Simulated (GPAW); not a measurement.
# ZrO2 (Fm-3m) in GPAW: further runs

Aim: see how the results for ZrO2 move with the level of theory and the settings. Levels: PBE+D3(BJ)+ATM, PBE. Tasks: elastic constants, band structure.

Program: GPAW 26.7.0. These are calculated values, not measurements. Logs are shortened: lines on timing, memory, paths and dates and some standing lists are left out, and cuts for length are marked. The log counts tension as positive stress, the text compression.

**1. Starting point**

Symmetry: Fm-3m, No. 225, cubic system. Conventional cell: a = 5.090 Å, b = 5.090 Å, c = 5.090 Å, α = 90.00°, β = 90.00°, γ = 90.00°. Zr (site symmetry m-3m) is surrounded by 8 O at 2.20 Å. O (site symmetry -43m) is surrounded by 4 Zr at 2.20 Å.

Measurements of this composition are mostly on another form, of space group No. 14.

**2. Elastic constants, PBE+D3(BJ)+ATM, 10.99 Å³/atom**

Input file run.py:

```python
import json
import numpy as np
import spglib
from ase import Atoms
from ase.calculators.mixing import SumCalculator
from ase.constraints import FixSymmetry
from ase.filters import FrechetCellFilter
from ase.io import write
from ase.optimize import BFGS
from ase.stress import full_3x3_to_voigt_6_stress, voigt_6_to_full_3x3_strain, voigt_6_to_full_3x3_stress
from ase.units import GPa
from dftd3.ase import DFTD3
from gpaw import GPAW, PW

atoms = Atoms(['Zr', 'O', 'O'],
              cell=[[0.0, 2.5450727058, 2.5450727058],
                    [2.5450727058, 0.0, 2.5450727058],
                    [2.5450727058, 2.5450727058, 0.0]],
              scaled_positions=[[0.0, 0.0, 0.0],
                                [0.75, 0.75, 0.75],
                                [0.25, 0.25, 0.25]],
              pbc=True)

calc = GPAW(mode=PW(800),
            xc='PBE',
            kpts={'size': (8, 8, 8), 'gamma': True},
            occupations={'name': 'fermi-dirac', 'width': 0.05},
            nbands=24,
            convergence={'density': 1e-06, 'eigenstates': 1e-09},
            maxiter=150,
            txt='gpaw.txt')
atoms.calc = SumCalculator([calc, DFTD3(damping='d3bj', params_tweaks=dict(method='pbe', atm=True))])
atoms.set_constraint(FixSymmetry(atoms))
BFGS(FrechetCellFilter(atoms), trajectory='relax.traj', logfile='-').run(fmax=0.005, steps=40)
atoms.set_constraint()
energy = atoms.get_potential_energy()
forces = atoms.get_forces()
stress = atoms.get_stress()
calc.write('gs.gpw')
write('result.traj', atoms)
print('Cell:', atoms.cell.cellpar().round(4))
print(atoms.get_scaled_positions().round(5))

gpts = tuple(int(n) for n in calc.get_number_of_grid_points())
cell = atoms.cell[:].T
dataset = spglib.get_symmetry((atoms.cell[:], atoms.get_scaled_positions(), atoms.numbers), symprec=1e-4)
rotations = [cell @ w @ np.linalg.inv(cell) for w in dataset['rotations']]
strains, clamped, relaxed = [], [], []
for v in [0, 3]:
    for e in (-0.01, 0.01):
        voigt = np.zeros(6)
        voigt[v] = e
        F = voigt_6_to_full_3x3_strain(voigt)
        a = atoms.copy()
        a.set_cell(atoms.cell[:] @ F, scale_atoms=True)
        c = GPAW(mode=PW(800),
                 xc='PBE',
                 kpts={'size': (8, 8, 8), 'gamma': True},
                 occupations={'name': 'fermi-dirac', 'width': 0.05},
                 nbands=24,
                 convergence={'density': 1e-06, 'eigenstates': 1e-09},
                 maxiter=150,
                 gpts=gpts,
                 txt=f'strain-{v}{e:+.3f}.txt')
        a.calc = SumCalculator([c, DFTD3(damping='d3bj', params_tweaks=dict(method='pbe', atm=True))])
        s0 = s1 = a.get_stress() - stress
        BFGS(a, logfile=None).run(fmax=0.003, steps=25)
        s1 = a.get_stress() - stress
        print(v, e, 'clamped', (s0 / GPa).round(3), 'relaxed', (s1 / GPa).round(3), flush=True)
        for R in rotations:  # images under the point group
            eps = R @ (F - np.eye(3)) @ R.T
            strains.append(full_3x3_to_voigt_6_stress(eps) * [1, 1, 1, 2, 2, 2])
            for s, rows in ((s0, clamped), (s1, relaxed)):
                rows.append(full_3x3_to_voigt_6_stress(R @ voigt_6_to_full_3x3_stress(s) @ R.T))

C0, C = (np.linalg.lstsq(np.array(strains), np.array(s), rcond=None)[0].T / GPa for s in (clamped, relaxed))
print('Clamped-ion Cij (GPa):')
print(C0.round(1))
print('Relaxed-ion Cij (GPa):')
print(C.round(1))
json.dump({'clamped': C0.tolist(), 'relaxed': C.tolist()}, open('elastic.json', 'w'))
```

Potentials or basis: GPAW PAW data sets (gpaw-data 1.2.1), pw.

The run is started by

```sh
$ OMP_NUM_THREADS=1 python run.py
```

gpaw.txt:

```text
__  _  _
 | _ |_)|_||  |
 |__||  | ||/\| - 26.7.0

Input parameters:
  mode=PW(ecut=800.0),
  convergence={'density': 1e-06, 'eigenstates': 1e-09},
  kpts=MonkhorstPack(size=(8, 8, 8), gamma=True),
  maxiter=150,
  nbands=24,
  occupations=Occupations(name='fermi-dirac', width=0.05),
  xc=XC(name='PBE')

Diagonalizing LCAO Hamiltonian
Converting LCAO to pw mode

                   O

           O

       Zr

Atoms  # Å, Bohr magnetons
|   | symbol |        x |        y |        z |    initial magnetic moments |
|---|--------|----------|----------|----------|-----------------------------|
| 0 |     Zr | 0.000000 | 0.000000 | 0.000000 | ( 0.0000,  0.0000,  0.0000) |
| 1 |      O | 3.817609 | 3.817609 | 3.817609 | ( 0.0000,  0.0000,  0.0000) |
| 2 |      O | 1.272536 | 1.272536 | 1.272536 | ( 0.0000,  0.0000,  0.0000) |

Unit cell  # Å
| periodic |        x |        y |        z |  lengths |    angles |
|----------|----------|----------|----------|----------|-----------|
|      yes | 0.000000 | 2.545073 | 2.545073 | 3.599276 | 60.000000 |
|      yes | 2.545073 | 0.000000 | 2.545073 | 3.599276 | 60.000000 |
|      yes | 2.545073 | 2.545073 | 0.000000 | 3.599276 | 60.000000 |

Number of symmetries: 48
Symmetry operations  # r_c * U_cc + t_c -> r_c
|    | kind |            matrix            |
|----|------|------------------------------|
|  0 |  σ   |  1, 0, 0,  1, 0,-1,  1,-1, 0 |
|  1 |  C2  |  1, 0, 0,  1,-1, 0,  1, 0,-1 |
|  2 |  E   |  1, 0, 0,  0, 1, 0,  0, 0, 1 |
|  3 |  σ   |  1, 0, 0,  0, 0, 1,  0, 1, 0 |
|  4 |  C4  |  1, 0,-1,  1, 0, 0,  1,-1, 0 |
|  5 |  S6  |  1, 0,-1,  1,-1, 0,  1, 0, 0 |
|  6 |  σ   |  1, 0,-1,  0, 1,-1,  0, 0,-1 |
|  7 |  C3  |  1, 0,-1,  0, 0,-1,  0, 1,-1 |
|  8 |  S6  |  1,-1, 0,  1, 0, 0,  1, 0,-1 |
|  9 |  C4  |  1,-1, 0,  1, 0,-1,  1, 0, 0 |
| 10 |  C3  |  1,-1, 0,  0,-1, 1,  0,-1, 0 |
| 11 |  σ   |  1,-1, 0,  0,-1, 0,  0,-1, 1 |
| 12 |  σ   |  0, 1, 0,  1, 0, 0,  0, 0, 1 |
| 13 |  C4  |  0, 1, 0,  0, 1,-1, -1, 1, 0 |
| 14 |  C3  |  0, 1, 0,  0, 0, 1,  1, 0, 0 |
| 15 |  S6  |  0, 1, 0, -1, 1, 0,  0, 1,-1 |
| 16 |  C2  |  0, 1,-1,  1, 0,-1,  0, 0,-1 |
| 17 |  σ   |  0, 1,-1,  0, 1, 0, -1, 1, 0 |
| 18 |  S4  |  0, 1,-1,  0, 0,-1,  1, 0,-1 |
| 19 |  C4  |  0, 1,-1, -1, 1, 0,  0, 1, 0 |
| 20 |  C3  |  0, 0, 1,  1, 0, 0,  0, 1, 0 |
| 21 |  σ   |  0, 0, 1,  0, 1, 0,  1, 0, 0 |
[... 215 lines left out ...]
Gap: 3.356 eV
Transition (v -> c):
  (s=0, k=24, n=11, [0.50, 0.50, 0.00]) -> (s=0, k=0, n=12, [0.00, 0.00, 0.00])
Direct/indirect transitions are different
Direct gap: 3.802 eV
Transition at: (s=0, k=24, n=11, [0.50, 0.50, 0.00])

Stress tensor  # eV/Ang^3
|         x |         y |         z |
|-----------|-----------|-----------|
| -0.010546 | -0.000000 | -0.000000 |
| -0.000000 | -0.010546 |  0.000000 |
| -0.000000 |  0.000000 | -0.010546 |

Forces  # eV/Ang
|        x |        y |        z |
|----------|----------|----------|
|  0.00000 | -0.00000 | -0.00000 |  # Zr   0
|  0.00000 | -0.00000 | -0.00000 |  # O    1
| -0.00000 |  0.00000 | -0.00000 |  # O    2

Interpolating wave functions to new cell

                   O

           O

       Zr

Atoms  # Å, Bohr magnetons
|   | symbol |        x |        y |        z |    initial magnetic moments |
|---|--------|----------|----------|----------|-----------------------------|
| 0 |     Zr | 0.000000 | 0.000000 | 0.000000 | ( 0.0000,  0.0000,  0.0000) |
| 1 |      O | 3.815382 | 3.815382 | 3.815382 | ( 0.0000,  0.0000,  0.0000) |
| 2 |      O | 1.271794 | 1.271794 | 1.271794 | ( 0.0000,  0.0000,  0.0000) |

Unit cell  # Å
| periodic |         x |         y |        z |  lengths |    angles |
|----------|-----------|-----------|----------|----------|-----------|
|      yes | -0.000000 |  2.543588 | 2.543588 | 3.597176 | 60.000000 |
|      yes |  2.543588 | -0.000000 | 2.543588 | 3.597176 | 60.000000 |
|      yes |  2.543588 |  2.543588 | 0.000000 | 3.597176 | 60.000000 |

Number of symmetries: 48
Symmetry operations  # r_c * U_cc + t_c -> r_c
|    | kind |            matrix            |
|----|------|------------------------------|
|  0 |  σ   |  1, 0, 0,  1, 0,-1,  1,-1, 0 |
|  1 |  C2  |  1, 0, 0,  1,-1, 0,  1, 0,-1 |
|  2 |  E   |  1, 0, 0,  0, 1, 0,  0, 0, 1 |
|  3 |  σ   |  1, 0, 0,  0, 0, 1,  0, 1, 0 |
|  4 |  C4  |  1, 0,-1,  1, 0, 0,  1,-1, 0 |
|  5 |  S6  |  1, 0,-1,  1,-1, 0,  1, 0, 0 |
|  6 |  σ   |  1, 0,-1,  0, 1,-1,  0, 0,-1 |
|  7 |  C3  |  1, 0,-1,  0, 0,-1,  0, 1,-1 |
|  8 |  S6  |  1,-1, 0,  1, 0, 0,  1, 0,-1 |
|  9 |  C4  |  1,-1, 0,  1, 0,-1,  1, 0, 0 |
| 10 |  C3  |  1,-1, 0,  0,-1, 1,  0,-1, 0 |
| 11 |  σ   |  1,-1, 0,  0,-1, 0,  0,-1, 1 |
| 12 |  σ   |  0, 1, 0,  1, 0, 0,  0, 0, 1 |
| 13 |  C4  |  0, 1, 0,  0, 1,-1, -1, 1, 0 |
| 14 |  C3  |  0, 1, 0,  0, 0, 1,  1, 0, 0 |
| 15 |  S6  |  0, 1, 0, -1, 1, 0,  0, 1,-1 |
| 16 |  C2  |  0, 1,-1,  1, 0,-1,  0, 0,-1 |
| 17 |  σ   |  0, 1,-1,  0, 1, 0, -1, 1, 0 |
| 18 |  S4  |  0, 1,-1,  0, 0,-1,  1, 0,-1 |
| 19 |  C4  |  0, 1,-1, -1, 1, 0,  0, 1, 0 |
| 20 |  C3  |  0, 0, 1,  1, 0, 0,  0, 1, 0 |
| 21 |  σ   |  0, 0, 1,  0, 1, 0,  1, 0, 0 |
[... 213 lines left out ...]
Gap: 3.361 eV
Transition (v -> c):
  (s=0, k=24, n=11, [0.50, 0.50, 0.00]) -> (s=0, k=0, n=12, [0.00, 0.00, 0.00])
Direct/indirect transitions are different
Direct gap: 3.809 eV
Transition at: (s=0, k=24, n=11, [0.50, 0.50, 0.00])

Stress tensor  # eV/Ang^3
|         x |         y |         z |
|-----------|-----------|-----------|
| -0.013219 |  0.000000 | -0.000000 |
|  0.000000 | -0.013219 | -0.000000 |
| -0.000000 | -0.000000 | -0.013219 |

Forces  # eV/Ang
|        x |       y |       z |
|----------|---------|---------|
| -0.00000 | 0.00000 | 0.00000 |  # Zr   0
|  0.00000 | 0.00000 | 0.00000 |  # O    1
|  0.00000 | 0.00000 | 0.00000 |  # O    2

Interpolating wave functions to new cell

                   O

           O

       Zr

Atoms  # Å, Bohr magnetons
|   | symbol |        x |        y |        z |    initial magnetic moments |
|---|--------|----------|----------|----------|-----------------------------|
| 0 |     Zr | 0.000000 | 0.000000 | 0.000000 | ( 0.0000,  0.0000,  0.0000) |
| 1 |      O | 3.808121 | 3.808121 | 3.808121 | ( 0.0000,  0.0000,  0.0000) |
| 2 |      O | 1.269374 | 1.269374 | 1.269374 | ( 0.0000,  0.0000,  0.0000) |

Unit cell  # Å
| periodic |         x |        y |         z |  lengths |    angles |
|----------|-----------|----------|-----------|----------|-----------|
|      yes | -0.000000 | 2.538747 |  2.538747 | 3.590331 | 60.000000 |
|      yes |  2.538747 | 0.000000 |  2.538747 | 3.590331 | 60.000000 |
|      yes |  2.538747 | 2.538747 | -0.000000 | 3.590331 | 60.000000 |

Number of symmetries: 48
Symmetry operations  # r_c * U_cc + t_c -> r_c
|    | kind |            matrix            |
|----|------|------------------------------|
|  0 |  σ   |  1, 0, 0,  1, 0,-1,  1,-1, 0 |
|  1 |  C2  |  1, 0, 0,  1,-1, 0,  1, 0,-1 |
|  2 |  E   |  1, 0, 0,  0, 1, 0,  0, 0, 1 |
|  3 |  σ   |  1, 0, 0,  0, 0, 1,  0, 1, 0 |
|  4 |  C4  |  1, 0,-1,  1, 0, 0,  1,-1, 0 |
|  5 |  S6  |  1, 0,-1,  1,-1, 0,  1, 0, 0 |
|  6 |  σ   |  1, 0,-1,  0, 1,-1,  0, 0,-1 |
|  7 |  C3  |  1, 0,-1,  0, 0,-1,  0, 1,-1 |
|  8 |  S6  |  1,-1, 0,  1, 0, 0,  1, 0,-1 |
|  9 |  C4  |  1,-1, 0,  1, 0,-1,  1, 0, 0 |
| 10 |  C3  |  1,-1, 0,  0,-1, 1,  0,-1, 0 |
| 11 |  σ   |  1,-1, 0,  0,-1, 0,  0,-1, 1 |
| 12 |  σ   |  0, 1, 0,  1, 0, 0,  0, 0, 1 |
| 13 |  C4  |  0, 1, 0,  0, 1,-1, -1, 1, 0 |
| 14 |  C3  |  0, 1, 0,  0, 0, 1,  1, 0, 0 |
| 15 |  S6  |  0, 1, 0, -1, 1, 0,  0, 1,-1 |
| 16 |  C2  |  0, 1,-1,  1, 0,-1,  0, 0,-1 |
| 17 |  σ   |  0, 1,-1,  0, 1, 0, -1, 1, 0 |
| 18 |  S4  |  0, 1,-1,  0, 0,-1,  1, 0,-1 |
| 19 |  C4  |  0, 1,-1, -1, 1, 0,  0, 1, 0 |
| 20 |  C3  |  0, 0, 1,  1, 0, 0,  0, 1, 0 |
| 21 |  σ   |  0, 0, 1,  0, 1, 0,  1, 0, 0 |
[... 152 lines left out ...]
convergence criteria:
- Maximum integral of absolute [dens]ity change: 1e-06 electrons / valence electron
- Maximum integral of absolute [eigenst]ate change: 1e-09 eV^2 / valence electron
- Maximum [total energy] change in last 3 cyles: 0.0005 eV / valence electron
maximum number of iterations: 150

SCF iterations
|iter     | |      energy | eigst |  dens |
|---------|-|-------------|-------|-------|
|iter:   1| |  -28.003441 | -2.35 |       |
|iter:   2| |  -28.002755 | -4.48 | -2.37 |
|iter:   3| |  -28.000823c| -4.03 | -2.43 |
|iter:   4| |  -28.000870c| -5.31 | -3.18 |
|iter:   5| |  -28.000892c| -6.33 | -3.59 |
|iter:   6| |  -28.000907c| -6.51 | -3.88 |
|iter:   7| |  -28.000907c| -8.64 | -5.05 |
|iter:   8| |  -28.000907c|-10.01c| -5.48 |
|iter:   9| |  -28.000907c|-10.80c| -6.73c|

Converged in 9 steps
Energy contributions relative to reference atoms: (reference = -101975.275837)

Energy contributions:
  Kinetic:          26.094973
  Coulomb:         -29.833744
  Zero:              0.621310
  External:          0.000000
  Xc:              -24.883446
  Entropy:          -0.000000
  Spinorbit:         0.000000
  ----------------------------
  Free energy:     -28.000907
  Extrapolated:    -28.000907

dipole moment: (-18.561679, -18.561679, -18.561679)  # |e|*Ang
[... 26 lines left out ...]
Gap: 3.376 eV
Transition (v -> c):
  (s=0, k=24, n=11, [0.50, 0.50, 0.00]) -> (s=0, k=0, n=12, [0.00, 0.00, 0.00])
Direct/indirect transitions are different
Direct gap: 3.829 eV
Transition at: (s=0, k=24, n=11, [0.50, 0.50, 0.00])

Stress tensor  # eV/Ang^3
|         x |         y |         z |
|-----------|-----------|-----------|
| -0.022122 | -0.000000 | -0.000000 |
| -0.000000 | -0.022122 |  0.000000 |
| -0.000000 |  0.000000 | -0.022122 |

Forces  # eV/Ang
|        x |        y |       z |
|----------|----------|---------|
| -0.00000 |  0.00000 | 0.00000 |  # Zr   0
|  0.00000 |  0.00000 | 0.00000 |  # O    1
|  0.00000 | -0.00000 | 0.00000 |  # O    2

# Writing to gs.gpw (mode='')
```

Wall time 8.3 min (1 thread of Arm Neoverse V2, shared host); peak memory 0.43 GiB.

What came out:

| Property | Result |
| --- | --- |
| Free energy | -28.7472 eV |
| Relaxed volume | 10.91 Å³/atom |
| Relaxed cell | a = 3.590 Å, b = 3.590 Å, c = 3.590 Å, α = 60.00°, β = 60.00°, γ = 60.00° |
| Space group after relaxing (to 0.05 Å) | Fm-3m (No. 225) |
| Pressure after relaxing | 0.0 GPa |
| Band gap on the k mesh | 3.38 eV, indirect (least direct gap 3.83 eV) |
| Elastic constants C11, C12, C44 | 543, 98, 66 GPa |
| Voigt bulk modulus | 246 GPa |
| Bulk modulus (Hill) | 246 GPa |
| Shear modulus (Hill) | 110 GPa |
| Young's modulus | 287 GPa |
| Poisson's ratio (from the elastic constants) | 0.31 |
| Dispersion energy per atom | -0.249 eV |

Caveat: the density grid can change from cell to cell, which puts small steps into energies and stress.

**3. Band structure, PBE**

Input file run.py:

```python
from ase.dft.bandgap import bandgap
from ase.io import read, write
from ase.units import GPa
from gpaw import GPAW, PW

atoms = read('ZrO2.xyz')

calc = GPAW(mode=PW(800),
            xc='PBE',
            kpts={'size': (9, 9, 9), 'gamma': True},
            occupations={'name': 'fermi-dirac', 'width': 0.05},
            nbands=24,
            convergence={'density': 1e-05, 'energy': 1e-05},
            maxiter=150,
            txt='gpaw.txt')
atoms.calc = calc
energy = atoms.get_potential_energy()
forces = atoms.get_forces()
stress = atoms.get_stress()
calc.write('gs.gpw')
write('result.traj', atoms)
print(f'Energy: {energy:.6f} eV')
print('Forces (eV/A):')
print(forces.round(4))
print('Stress (GPa):', (stress / GPa).round(3))
print('Fermi level:', round(calc.get_fermi_level(), 4), 'eV')
print(f'Gap: {bandgap(calc)[0]:.4f} eV, direct: {bandgap(calc, direct=True)[0]:.4f} eV')

path = atoms.cell.bandpath('GXWKGLUWLK,UX', npoints=60, eps=1e-4)
bs_calc = calc.fixed_density(kpts=path, symmetry='off', nbands=35,
                             convergence={'bands': 'CBM+6.0', 'eigenstates': 1e-6}, txt='bands.txt')
bs = bs_calc.band_structure()
bs.write('bs.json')
print(f'Gap on the path: {bandgap(bs_calc)[0]:.4f} eV')
```

Input file ZrO2.xyz:

```xyz
3
Lattice="0.0000000000 2.5450727058 2.5450727058 2.5450727058 0.0000000000 2.5450727058 2.5450727058 2.5450727058 0.0000000000" Properties=species:S:1:pos:R:3 pbc="T T T"
Zr     0.0000000000      0.0000000000      0.0000000000
O      3.8176090587      3.8176090587      3.8176090587
O      1.2725363529      1.2725363529      1.2725363529
```

Potentials or basis: GPAW PAW data sets (gpaw-data 1.2.1), pw.

The run is started by

```sh
$ OMP_NUM_THREADS=1 python run.py
```

It took 49 s on 1 thread of Arm Neoverse V2, shared host; peak memory 0.29 GiB.

It converged, with:

```
Free energy             : -28.0052 eV
Pressure                : 1.7 GPa
Band gap on the k mesh  : 3.41 eV, indirect (least direct gap 3.89 eV)
Band gap along the path : 3.36 eV, indirect (least direct gap 3.80 eV)
```

Levels at the corners of the path, in eV from the valence-band top:
```csv
point,band 9,band 10,band 11,band 12,band 13,band 14,band 15,band 16
Γ,-5.22,-0.53,-0.53,-0.53,3.36,3.36,6.59,9.35
X,-3.15,-1.51,-1.51,0.00,3.80,4.74,5.82,7.26
W,-2.38,-2.38,-1.37,-0.20,4.45,4.58,6.28,6.28
K,-3.08,-2.20,-1.21,-0.33,4.03,4.75,6.15,6.69
Γ,-5.22,-0.53,-0.53,-0.53,3.36,3.36,6.59,9.35
L,-2.53,-2.47,-1.64,-1.64,4.00,4.00,6.08,8.45
U,-3.08,-2.20,-1.21,-0.33,4.03,4.75,6.15,6.69
W,-2.38,-2.38,-1.37,-0.20,4.45,4.58,6.28,6.28
L,-2.53,-2.47,-1.64,-1.64,4.00,4.00,6.08,8.45
K,-3.08,-2.20,-1.21,-0.33,4.03,4.75,6.15,6.69
U,-3.08,-2.20,-1.21,-0.33,4.03,4.75,6.15,6.69
X,-3.15,-1.51,-1.51,0.00,3.80,4.74,5.82,7.26
```

(Part 1 of 2 ends here.)
